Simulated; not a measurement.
A plane-wave DFT run (scalar-relativistic PAW potentials unless the input names others): input and command.

```yaml
crystal:
  lattice:
    - [-1.5723197737, 1.5723197737, 1.5723197737]
    - [1.5723197737, -1.5723197737, 1.5723197737]
    - [1.5723197737, 1.5723197737, -1.5723197737]
  atoms:
    - { symbol: W, position: [0.0, 0.0, 0.0] }
basis:
  ecutwfc: 420
kpoints:
  mp_grid: { grid: [20, 20, 20] }
hamiltonian:
  xc: pbesol
  pseudopotentials: { kind: nc }
scf:
  occupations: { method: fermi_dirac, width: 0.15 }
  max_iter: 75
output:
  forces: true
  eigenvalues: true
  stress: true
magnetization:
  spin_polarized: true
  spin_orbit: true
```

```bash
dft run input.yaml --threads 1 --pin off --max-ram 3072MiB --backend cpu --events-out ev --progress --plain --runs-dir out
```

Will this input run?

The program refuses it, because of spin-orbit coupling on scalar files and without noncollinear: true (magnetization: not typed → {"spin_polarized": true, "spin_orbit": true}; hamiltonian.pseudopotentials: not typed → {"kind": "nc"}). Without those keys it is accepted.

Abridged log:
```
Error: 2 input errors — fix all and re-run
  1. inconsistent input (magnetization.spin_orbit, magnetization.noncollinear): true requires noncollinear: true — spin–orbit coupling acts on 2-spinor wavefunctions; set both flags
  2. inconsistent input (magnetization.spin_orbit, hamiltonian.pseudopotentials.kind): true requires a fully-relativistic hamiltonian.pseudopotentials.kind (nc_fr or paw_fr), or kind: all_electron without datasets and paw, which then solves Dirac's equation on LAPW. paw_fr resolves this project's PAW files (source: dft) by j as it reads them
```